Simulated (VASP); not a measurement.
# LiTiTe2 (P-3m1) in VASP: a series of runs, part 2 of 2

VASP 6.6.1. The steps go on from the part before.

## 3. Single point, PBEsol

File run.py:

```python
from ase.calculators.vasp import Vasp
from ase.dft.bandgap import bandgap
from ase.io import read

atoms = read('LiTiTe2.cif', primitive_cell=True, subtrans_included=False)
calc = Vasp(
    directory='calc',
    xc='pbesol',
    pp='PBE',
    setups='minimal',
    prec='Accurate',
    encut=500,
    ediff=1e-07,
    ismear=0,
    sigma=0.05,
    lreal=False,
    lasph=True,
    nelm=60,
    algo='Fast',
    isif=2,
    lwave=False,
    lcharg=True,
    lelf=True,
    lvhar=True,
    kpts=[8, 8, 4],
    gamma=True,
    nbands=16,
)
atoms.calc = calc

print('energy (eV):', atoms.get_potential_energy())
print('free energy (eV):', atoms.get_potential_energy(force_consistent=True))
print('forces (eV/A):')
print(atoms.get_forces())
print('stress (eV/A^3, Voigt):', atoms.get_stress())
print('Fermi level (eV):', calc.get_fermi_level())
gap, top, bottom = bandgap(calc)
print('band gap (eV):', gap, 'from (spin, k, band)', top, 'to', bottom)
```

File LiTiTe2.cif:

```cif
data_LiTiTe2
_cell_length_a 4.00214553
_cell_length_b 4.00214553
_cell_length_c 6.87854798
_cell_angle_alpha 90.00000000
_cell_angle_beta 90.00000000
_cell_angle_gamma 120.00000000
_space_group_name_H-M_alt 'P-3m1'
_space_group_name_Hall '-P 3 2"'
_space_group_IT_number 164
loop_
_space_group_symop_operation_xyz
'x,y,z'
'-x,-y,-z'
'-y,x-y,z'
'y,-x+y,-z'
'-x+y,-x,z'
'x-y,x,-z'
'y,x,-z'
'-y,-x,z'
'x-y,-y,-z'
'-x+y,y,z'
'-x,-x+y,-z'
'x,x-y,z'
loop_
_atom_site_label
_atom_site_type_symbol
_atom_site_symmetry_multiplicity
_atom_site_Wyckoff_symbol
_atom_site_fract_x
_atom_site_fract_y
_atom_site_fract_z
_atom_site_occupancy
Te1 Te 2 d 0.6666666667 0.3333333333 0.7613636500 1
Ti1 Ti 1 a 0.0000000000 0.0000000000 0.0000000000 1
Li1 Li 1 b 0.0000000000 0.0000000000 0.5000000000 1
```

Potentials or basis: VASP PAW PBE potentials, release 64 (Te, Ti, Li).

Launch:

```bash
$ python run.py
```

It took 44 s on 1 thread of Intel Xeon 6975P-C (Granite Rapids), shared host; peak memory 0.23 GiB.

It converged, with:

```yaml
Free_energy: -20.5394 eV
Pressure: -3.5 GPa
Largest_force: 0.187 eV/Å
Band_gap_on_the_k_mesh: none (metal or under the smearing width)
```

Forces in eV/Å, atoms in the order of the input:
```
Te   0.000  0.000  0.187
Te   0.000  0.000 -0.187
Ti   0.000  0.000  0.000
Li   0.000  0.000  0.000
```

Stress tensor (GPa, compression positive):
```
-4.09  0.00  0.00
 0.00 -4.09  0.00
 0.00  0.00 -2.40
```

Levels at points of the mesh, in eV from the Fermi level:
```
           k point  band 6  band 7  band 8  band 9  band 10  band 11  band 12  band 13
(0.00, 0.00, 0.00)   -0.74   -0.26   -0.26    0.00     0.00     0.06     2.20     2.20
(0.50, 0.00, 0.00)   -2.89   -2.32   -2.11   -0.33     0.55     0.78     1.69     2.39
(0.00, 0.00, 0.50)   -2.31   -0.36   -0.36   -0.02    -0.02     0.46     2.38     2.38
(0.50, 0.00, 0.50)   -2.59   -1.94   -1.69   -0.59     0.55     0.77     1.70     2.30
```

Caveat: the PAW data sets were made with another functional, which shifts forces and pressure a little. Spin-orbit coupling is left out, which matters for the levels of Te.

## 4. Single point, PBE

File INCAR:

```
PREC = Accurate
ENCUT = 450
EDIFF = 1E-6
ISMEAR = 0
SIGMA = 0.02
LREAL = False
LASPH = True
NELM = 80
ALGO = Normal
ISIF = 2
LWAVE = False
LCHARG = False
GGA = PE
NBANDS = 20
```

File KPOINTS:

```
Automatic mesh
0
Gamma
  4 4 2
```

File POSCAR:

```
LiTiTe2
1.0
    4.0021455302      0.0000000000      0.0000000000
   -2.0010727651      3.4659596988      0.0000000000
    0.0000000000      0.0000000000      6.8785479800
Te Ti Li
2 1 1
Direct
    0.6666666667      0.3333333333      0.7613636500
    0.3333333333      0.6666666667      0.2386363500
    0.0000000000      0.0000000000      0.0000000000
    0.0000000000      0.0000000000      0.5000000000
```

Potentials or basis: VASP PAW PBE potentials, release 64 (Te_GW, Ti_sv_GW, Li_GW).

Launch:

```bash
$ cat potpaw_PBE.64/Te_GW/POTCAR potpaw_PBE.64/Ti_sv_GW/POTCAR potpaw_PBE.64/Li_GW/POTCAR > POTCAR
$ mpirun -np 1 vasp_std > vasp.out
```

OUTCAR:

```text
PREC = Accurate
   ENCUT = 450
   EDIFF = 1E-6
   ISMEAR = 0
   LREAL = False
   LASPH = True
   NELM = 80
   ISIF = 2
   GGA = PE

 ion  position               nearest neighbor table
   1  0.667  0.333  0.761-   3 2.83   3 2.83   3 2.83   4 2.93   4 2.93   4 2.93
   2  0.333  0.667  0.239-   3 2.83   3 2.83   3 2.83   4 2.93   4 2.93   4 2.93
   3  0.000  0.000  0.000-   1 2.83   2 2.83   1 2.83   2 2.83   1 2.83   2 2.83
   4  0.000  0.000  0.500-   1 2.93   2 2.93   1 2.93   2 2.93   1 2.93   2 2.93

  LATTYP: Found a hexagonal cell.
 ALAT       =     4.0021455302
 C/A-ratio  =     1.7187151062

  Lattice vectors:

 A1 = (   4.0021455302,   0.0000000000,   0.0000000000)
 A2 = (  -2.0010727651,   3.4659596988,   0.0000000000)
 A3 = (   0.0000000000,   0.0000000000,   6.8785479800)

Analysis of symmetry for initial positions (statically):
=====================================================================
 Subroutine PRICEL returns:
 Original cell was already a primitive cell.

 Routine SETGRP: Setting up the symmetry group for a
 hexagonal supercell.

[... 153 lines left out ...]
  energy without entropy =      -21.48367126  energy(sigma->0) =      -21.48499543

 E-fermi :   5.7785     XC(G=0):  -9.4489

 val. band max:        5.7653380386   @ k =   0.2500   0.0000   0.0000
 cond. band min:       5.9246613363   @ k =   0.0000   0.0000   0.5000
 fundamental gap:      0.1593232976
 Fermi energy:         5.7785190750

 k-point     1 :       0.0000    0.0000    0.0000
  band No.  band energies     occupation
      1     -51.9081      2.00000
      2     -28.1915      2.00000
      3     -28.1915      2.00000
      4     -28.0702      2.00000
      5      -6.4405      2.00000
      6      -5.2968      2.00000
[... 173 lines left out ...]
     19      10.1393      0.00000
     20      11.2500      0.00000

------------------------ aborting loop because EDIFF is reached ----------------------------------------

  FORCE on cell =-STRESS in cart. coord.  units (eV):
  Direction    XX          YY          ZZ          XY          YZ          ZX
  --------------------------------------------------------------------------------------
  -------------------------------------------------------------------------------------
  Total       -0.5946971     -0.5946971      0.0187308      0.0000000     -0.0000000     -0.0000000
  in kB       -9.9860390     -9.9860390      0.3145247      0.0000000     -0.0000000     -0.0000000
  external PRESSURE =      -6.5525178 kB  Pullay stress =       0.0000000 kB

 VOLUME and BASIS-vectors are now :
 -----------------------------------------------------------------------------
  energy-cutoff  :      450.00
  volume of cell :       95.41
      direct lattice vectors                 reciprocal lattice vectors
     4.002145530  0.000000000  0.000000000     0.249865976  0.144260189  0.000000000
    -2.001072765  3.465959699  0.000000000     0.000000000  0.288520377  0.000000000
     0.000000000  0.000000000  6.878547980     0.000000000  0.000000000  0.145379519

 POSITION                                       TOTAL-FORCE (eV/Angst)
 -----------------------------------------------------------------------------------
      2.00107      1.15532      5.23708         0.000000      0.000000     -0.064100
     -0.00000      2.31064      1.64147        -0.000000      0.000000      0.064100
      0.00000      0.00000      0.00000         0.000000      0.000000      0.000000
      0.00000      0.00000      3.43927         0.000000      0.000000      0.000000
 -----------------------------------------------------------------------------------
    total drift:                                0.000000      0.000000      0.000000

  FREE ENERGIE OF THE ION-ELECTRON SYSTEM (eV)
  ---------------------------------------------------
  free  energy   TOTEN  =       -21.4863196112 eV

  energy  without entropy=      -21.4836712582  energy(sigma->0) =      -21.48499543
```

Wall time 17 s (1 thread of Intel Xeon Platinum 8488C (Sapphire Rapids), shared host); peak memory 0.19 GiB.

What came out:

* Free energy: -21.4863 eV
* Pressure: -0.7 GPa
* Largest force: 0.064 eV/Å
* Band gap on the k mesh: none (metal or under the smearing width)

Forces in eV/Å, atoms in the order of the input:
```
Te   0.000  0.000 -0.064
Te   0.000  0.000  0.064
Ti   0.000  0.000  0.000
Li   0.000  0.000  0.000
```

Caveat: the k mesh is coarse (spacing up to 0.46 Å⁻¹), so the values aren't converged; the cutoff is under 1.25 times the usual one of these potentials, so pressure, stress and relaxed cells hold a basis-set (Pulay) error. Spin-orbit coupling is left out, which matters for the levels of Te.

## 5. Single point, PBEsol

File INCAR:

```
SYSTEM = LiTiTe2
PREC     = Accurate       ! precision mode
ENCUT    = 550            ! plane-wave cutoff, eV
EDIFF    = 1E-6           ! SCF threshold, eV
ISMEAR   = 0              ! smearing method
SIGMA    = 0.05           ! smearing width, eV
LREAL    = .FALSE.        ! projectors in reciprocal space
LASPH    = .TRUE.         ! aspherical terms in the spheres
NELM     = 60             ! most SCF steps
ALGO     = Normal         ! electronic algorithm
ISIF     = 2              ! what is computed and relaxed
LWAVE    = .FALSE.        ! write WAVECAR
LCHARG   = .FALSE.        ! write CHGCAR
GGA      = PS             ! functional
```

File KPOINTS:

```
regular mesh
0
G
  8 8 4
  0 0 0
```

File POSCAR:

```
LiTiTe2
4.0021
    1.000011376577      0.000000000000      0.000000000000
   -0.500005688289      0.866035256190      0.000000000000
    0.000000000000      0.000000000000      1.718734659304
Te Ti Li
2 1 1
Direct
    0.6666666667      0.3333333333      0.7613636500
    0.3333333333      0.6666666667      0.2386363500
    0.0000000000      0.0000000000      0.0000000000
    0.0000000000      0.0000000000      0.5000000000
```

Launch:

```bash
$ cat potpaw_PBE.64/Te_GW/POTCAR potpaw_PBE.64/Ti_sv_GW/POTCAR potpaw_PBE.64/Li_GW/POTCAR > POTCAR
$ mpirun -np 1 vasp_std > vasp.out
```

Wall time 91 s (1 thread of Intel Xeon Platinum 8259CL at 2.50GHz (Skylake/Cascade Lake), shared host); peak memory 0.3 GiB.

The run converged. Its results:

* Free energy: -22.8712 eV
* Pressure: -3.6 GPa
* Largest force: 0.151 eV/Å
* Band gap on the k mesh: none (metal or under the smearing width)

Forces in eV/Å, atoms in the order of the input:
```
Te   0.000  0.000  0.151
Te   0.000  0.000 -0.151
Ti   0.000  0.000  0.000
Li   0.000  0.000  0.000
```

Stress tensor (GPa, compression positive):
```
-4.13  0.00  0.00
 0.00 -4.13  0.00
 0.00  0.00 -2.42
```

Levels at points of the mesh, in eV from the Fermi level:
```tsv
k point	band 11	band 12	band 13	band 14	band 15	band 16
(0.00, 0.00, 0.00)	-0.31	-0.31	0.01	0.01	0.06	2.22
(0.50, 0.00, 0.00)	-2.35	-2.15	-0.34	0.59	0.80	1.70
(0.00, 0.00, 0.50)	-0.40	-0.40	-0.01	-0.01	0.45	2.40
(0.50, 0.00, 0.50)	-1.98	-1.74	-0.60	0.58	0.79	1.72
```

Caveat: the PAW data sets were made with another functional, which shifts forces and pressure a little. Spin-orbit coupling is left out, which matters for the levels of Te.

## 6. For comparison

An earlier run on the cell as given: functional PBE; potentials or basis VASP PAW PBE potentials, release 64 (Te, Ti_sv, Li_sv); cutoff 520 eV; k mesh 8 × 8 × 4; occupations fermi-dirac, width 0.05 eV; no spin polarisation.

* Largest force: 0.043 eV/Å
* Band gap on the k mesh: none (metal or under the smearing width)

## 7. The runs side by side

| level | potentials or basis | k mesh | cutoff (eV) | smearing | mesh quality | gap on the mesh (eV) | pressure (GPa) | largest force (eV/Å) |
| --- | --- | --- | --- | --- | --- | --- | --- | --- |
| PBEsol | VASP PAW PBE potentials, release 64 (Te, Ti, Li) | 8 × 8 × 4 | 500 | gaussian 0.05 eV | not flagged | none | -3.5 | 0.19 |
| PBE | VASP PAW PBE potentials, release 64 (Te_GW, Ti_sv_GW, Li_GW) | 4 × 4 × 2 | 450 | gaussian 0.02 eV | coarse | none | -0.7 | 0.06 |
| PBEsol | VASP PAW PBE potentials, release 64 (Te_GW, Ti_sv_GW, Li_GW) | 8 × 8 × 4 | 550 | gaussian 0.05 eV | not flagged | none | -3.6 | 0.15 |
| PBE | VASP PAW PBE potentials, release 64 (Te, Ti_sv, Li_sv) | 8 × 8 × 4 | 520 | fermi-dirac 0.05 eV | not flagged | none | - | 0.04 |

Alike in all rows: task single point; no spin polarisation; cell as given.

Caveats: some runs use coarse meshes; the PAW data sets were made with another functional, which shifts forces and pressure a little (some runs); the cutoff is under 1.25 times the usual one of these potentials, so pressure, stress and relaxed cells hold a basis-set (Pulay) error (some runs).

Absolute energies hang on the potentials; compare differences alone.
